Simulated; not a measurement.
Debugging a comparison of functionals at one structure of HgTe, space group Cmcm (unnamed code through its Python package).

Input file `hgte.extxyz`:
```text
4
Lattice="2.992518 -3.466929 0.0 2.992518 3.466929 0.0 0.0 0.0 5.798157" Properties=species:S:1:pos:R:3 pbc="T T T"
Hg    2.99251800    1.08826901    4.34861775
Hg    2.99251800   -1.08826901    1.44953925
Te    2.99251800   -1.97482516    4.34861775
Te    2.99251800    1.97482516    1.44953925
```

`xc.py`:
```python
"""One structure of HgTe under several functionals."""

import csv

import dft as az


def main() -> None:
    crystal = az.Crystal.from_extxyz("hgte.extxyz")

    base = (
        crystal.calculation()
        .pseudopotentials("paw")
        .basis(38 * az.Ry)
        .kpoints(4, 4, 4)
        .occupations("Fixed")
        .band_table()
    )

    rows = []
    for value in ["lda", "blyp", "pbesol"]:
        data = base.functional(value).run().report
        rows.append((value, data["free_energy_ev"] / len(data["lattice"]["sites"]), data["n_iterations"], data["gap_by_band_count_ev"], data["n_kpoints"]))

    with open("xc.csv", "w", newline="") as handle:
        writer = csv.writer(handle)
        writer.writerow(["functional", "F/atom (eV)", "iterations", "gap by band count (eV)", "k-points"])
        writer.writerows([round(v, 5) if isinstance(v, float) else v for v in row] for row in rows)
    print(open("xc.csv").read())


if __name__ == "__main__":
    main()
```

```console
$ python xc.py
RunWarning: iter 1: σ=0 fill of 36 bands saw a band overlap (occupied 10.2462 eV > unoccupied 8.1645 eV) — on an unconverged iterate often a transient of an unconverged empty band; one that stands at the close is told there (band_overlap_at_count); if the run [...]
RunWarning: the bands overlap at the fill by count (36 filled at each k-point of a channel): the highest filled level, 10.256643 eV at k-index 11, stands 2.0753 eV over the lowest empty one, 8.181328 eV at k-index 18, so that a fill of the lowest levels lies [...]
functional,F/atom (eV),iterations,gap by band count (eV),k-points
lda,-10174.7267,7,-2.07532,21
blyp,-10418.91394,7,-2.02381,21
pbesol,-10284.70354,6,-2.07999,21
```
(Warnings from the package without file and line, shortened, repeats left out.)

The script ran to its end, but the result can't be trusted. Why?

The fault: fixed occupations, though the bands overlap at this level of theory. The correction:

```diff
--- before
+++ after
@@ -15,4 +15,3 @@
         .kpoints(4, 4, 4)
-        .occupations("Fixed")
-        .band_table()
+        .occupations("fermi_dirac", width=0.05)
     )
@@ -22,3 +21,3 @@
         data = base.functional(value).run().report
-        rows.append((value, data["free_energy_ev"] / len(data["lattice"]["sites"]), data["n_iterations"], data["gap_by_band_count_ev"], data["n_kpoints"]))
+        rows.append((value, data["free_energy_ev"] / len(data["lattice"]["sites"]), data["n_iterations"], data["n_kpoints"]))
 
@@ -26,3 +25,3 @@
         writer = csv.writer(handle)
-        writer.writerow(["functional", "F/atom (eV)", "iterations", "gap by band count (eV)", "k-points"])
+        writer.writerow(["functional", "F/atom (eV)", "iterations", "k-points"])
         writer.writerows([round(v, 5) if isinstance(v, float) else v for v in row] for row in rows)
```

The mended script runs so:

```console
$ python xc.py
functional,F/atom (eV),iterations,k-points
lda,-10174.7911,6,21
blyp,-10418.9768,7,21
pbesol,-10284.76731,6,21
```

Caveats:
- BLYP can be off by several per cent in the lattices of metals, and by several GPa in the pressure at a fixed cell.
- The mesh is modest for a metal, so energies can be off by several to tens of meV an atom and pressures by half a GPa or more; differences at equal mesh fare better.
- Spin-orbit coupling, which matters for elements this heavy, is left out.
- The structure comes from a database of computed cells and needn't be a stable or known phase.
- Total energies of different functionals can't be compared; pressures, moments and gaps at this one structure can.
- The whole script took 14 s on 1 thread of Intel(R) Xeon(R) Processor @ 2.30GHz, with other jobs on the host, peak memory 0.62 GiB.
